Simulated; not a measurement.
Crystal: AlGaP2.

```xyz
4
Lattice="3.8655 0.0000 0.0000 0.0000 3.8655 0.0000 0.0000 0.0000 5.4556" Properties=species:S:1:pos:R:3 pbc="T T T"
Ga    0.0000    0.0000    0.0000
P     1.9327    0.0000    4.0896
P     0.0000    1.9327    1.3660
Al    1.9327    1.9327    2.7278
```

The cell comes from a database or a generator and needn't be the stable form of this composition.

Base run:

```yaml
Program: an electronic-structure code
Functional: r2SCAN
Potentials_or_basis: all-electron LAPW, scalar-relativistic
Cutoff: 252 eV (chosen from the basis error)
Basis_error_allowed: 0.002 eV/atom
k_mesh: 7 × 7 × 5
Occupations: fermi-dirac, width 0.05 eV
Spin: no spin polarisation
```

Its results: band gap on the k mesh 1.92 eV, indirect (least direct gap 1.98 eV); pressure 0.2 GPa; largest force 0.016 eV/Å.

Question: The run is repeated on the same cell with these changes: functional from r2SCAN to LDA. What comes out?

Answer: Band gap on the k mesh 1.49 eV, indirect (least direct gap 1.55 eV); pressure -2.3 GPa; largest force 0.076 eV/Å.

r2SCAN gives the wider gap, since meta-GGAs in the generalised Kohn-Sham scheme recover part of the derivative discontinuity.

Wall-clock times with 4 atoms in the input: LDA band structure, 23 s; r2SCAN band structure, 24 s. They ran on 2 threads of Arm Neoverse V2. This isn't a like-for-like benchmark. The hosts were shared with other jobs. The program was a development build.
